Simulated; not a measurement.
KAlH4: a ladder of calculations

Cell of run 1: an entry of the Crystallography Open Database (COD; perhaps a calculated or model structure), taken as it stands.

Space group Pnma (No. 62); a = 8.8230, b = 5.8590, c = 7.3870 Å.

```csv
site,Wyckoff,site symmetry,x,y,z
K,4c,.m.,0.3280,0.7500,0.6650
Al,4c,.m.,0.0710,0.2500,0.6770
H9,4c,.m.,0.7170,0.2500,0.9560
H13,8d,1,0.5600,0.4740,0.6930
H21,4c,.m.,0.0870,0.7500,0.4360
```

One atom of each set is listed.

Relaxed positions (PBE, cell held):

K (0.3232, 0.7500, 0.6630)
Al (0.0673, 0.2500, 0.6788)
H9 (0.7102, 0.2500, 0.9615)
H13 (0.5796, 0.4757, 0.6907)
H21 (0.0952, 0.7500, 0.4256)

All runs are DFT with the program (plane waves and PAW, scalar-relativistic unless spin–orbit coupling is named, Γ-centred meshes, Fermi–Dirac smearing where given) in this cell.

Run 1: PBE, atoms as given; 420 eV, 3×5×4 k-points, smearing 0.02 eV.
Run 2: PBE, atoms relaxed; 420 eV, 3×5×4 k-points, smearing 0.02 eV.
Run 3: r2SCAN, at the relaxed atoms; 500 eV, 3×5×4 k-points, smearing 0.02 eV.

```csv
run,K V_zz (η),Al V_zz (η),H9 V_zz (η),H13 V_zz (η)
1,-0.76 (0.15),-0.79 (0.11),0.91 (0.02),0.90 (0.06)
2,0.51 (0.85),-0.48 (0.62),0.88 (0.04),0.84 (0.03)
3,?,?,?,?
```

V_zz in 10²¹ V/m²; 4 of the 5 sets of like atoms are followed.

Problem. Estimate the row of run 3.

Solution. K: 0.57 (0.88); Al: -0.46 (0.61); H9: 0.87 (0.04); H13: 0.84 (0.03). It lies nearest to run 2, from whose tensors on these sites it differs by 0.08 at most (largest principal value of the difference, on K). Taken one at a time, the positions of the atoms (as given or relaxed) move the tensors on these sites by up to 0.54 (largest principal value of the change, on Al), the functional (r2SCAN with its higher cutoff) by 0.08 (K). On some sites the largest principal value moves to another axis from run to run, and the sign of V_zz can flip with it. On Al V_xx and V_yy change places between runs (or their axes turn by over 50°), so η hides a larger change.

With these PAW files V_zz is typically within 2 to 3 % of all-electron values, but misses above 10 % occur on Al. In run 1 the atoms aren't at the calculated equilibrium (largest force 0.50 eV/Å).

Cost: 3 timed runs behind this (inputs of 24 atoms) took 32 to 86 s of wall time each, on one thread of Arm Neoverse V1. Launch command: `dft run input.yaml --threads 1 --pin off --max-ram 2560MiB --backend cpu --events-out ev --progress --plain --runs-dir out`. The hosts were shared with other jobs. The program was a development build.
